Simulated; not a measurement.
Clean, relaxed (001) surface of NbAs, space group I4_1md (No. 109) (top face towards +c; atoms held fixed, by place in the list: 1, 2, 3, 4):

```xyz
8
Lattice="3.4393 0.0000 0.0000 0.0000 3.4393 0.0000 0.0000 0.0000 26.6395" Properties=species:S:1:pos:R:3 pbc="T T T"
As    0.0000    0.0000    8.5000
Nb    1.7197    1.7197    9.4447
As    1.7197    0.0000   11.3983
Nb    0.0000    1.7197   12.3430
As    1.7197    1.7197   14.2901
Nb    0.0000    0.0000   15.2454
As    0.0000    1.7197   17.2160
Nb    1.7197    0.0000   18.0147
```

Computed with an electronic-structure code, DFT PBEsol, scalar-relativistic, plane waves, PAW. Settings: cutoff 420 eV, Γ-centred mesh 8×8×1 on the computed 8-atom cell, Gaussian smearing of 0.10 eV; no spin polarisation. A dipole correction removes the field between periodic images along c.

The adsorption energy is E(slab + adsorbate) − E(slab) − E(free adsorbate, spin-polarised where open-shell). With the adsorbate the cell is lengthened along c to keep the vacuum.

(1) CH is put on the top face (one adsorbate per 11.8 Å²) at each of these sites and relaxed. Order them from strongest to weakest binding.
A. top (Nb) at (0.50, 0.00)
B. hollow (As-As) at (0.50, 0.50)

Each end is the local minimum or symmetric point that its start leads to.

The adsorbed runs have no spin polarisation, so weakly bound open-shell ends lie too high.

Answers

(1) B (-6.05 eV), A (-5.51 eV).

Timing: 4 of the runs behind this (PBEsol relaxation; inputs of 2 to 10 atoms) took 1.7 to 5.1 min of wall time each, on 1 to 2 threads of Arm Neoverse V2 or Intel Xeon Platinum 8259CL (Skylake/Cascade Lake), where recorded. Launch command of the longest: `dft run input.yaml --threads 2 --pin off --max-ram 5120MiB --backend cpu --events-out ev --progress --plain --runs-dir out`. Some hosts were shared, so the times are rough. The program was a development build.
